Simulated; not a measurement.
CaH2O2: experiment and calculation

**What was measured.**

From “Study on Pyrolysis Characteristics of Phosphate Tailings under H2O Atmosphere”, 2024, pmc:11084758, for a powder of CaH2O2: lattice constant a 3.59186 ± 0.00007 Å; lattice constant c 4.9213 ± 0.0002 Å.

How close the calculation comes is told below.

These are results of DFT PBE+D3(BJ), scalar-relativistic, plane waves, PAW, not measurements.

Cutoff 420 eV; k points 6×6×6 on the computed 5-atom cell (Γ-centred); Gaussian smearing, width 0.02 eV; no spin polarisation.

Relaxed structure, symmetry kept:

```cif
data_structure
_symmetry_space_group_name_H-M 'P-3m1'
_symmetry_Int_Tables_number 164
_cell_length_a 3.5861
_cell_length_b 3.5861
_cell_length_c 4.7786
_cell_angle_alpha 90.000
_cell_angle_beta 90.000
_cell_angle_gamma 120.000
_cell_volume 53.22
loop_
_atom_site_label
_atom_site_type_symbol
_atom_site_symmetry_multiplicity
_atom_site_Wyckoff_symbol
_atom_site_fract_x
_atom_site_fract_y
_atom_site_fract_z
_atom_site_occupancy
Ca1 Ca 1 a 0.00000 0.00000 0.00000 1
H1 H 2 d 0.33333 0.66667 0.55730 1
O1 O 2 d 0.33333 0.66667 0.76047 1
```

```json
{"Space group": "P-3m1 (No. 164)", "Volume per atom": "10.64 Å³", "Kohn–Sham band gap": "4.33 eV", "Löwdin character of the top 1 eV of the valence band": "O 2p 95 %", "Löwdin character of the lowest 1 eV of the conduction band": "Ca 4s 39 %, H 1s 22 %, O 2s 20 %, O 2p 10 %, unprojected 9 %", "Bader charges (e)": "Ca (1 in the cell) 1.58, H (2 in the cell) 0.54, O (2 in the cell) -1.33"}
```

Measured lattice constant a of CaH2O2: 3.59186 Å (powder; the paper above). This calculation gives 3.586 Å (-0.2 %). Against the measured lattice constant c of CaH2O2, 4.9213 Å (powder; the paper above), the calculated 4.779 Å is off by -2.9 %. The calculation is for 0 K without zero-point motion.

Cost: 1 run of about 0.91 core-minutes, on AMD EPYC 7B13 (Zen 3) (shared hosts).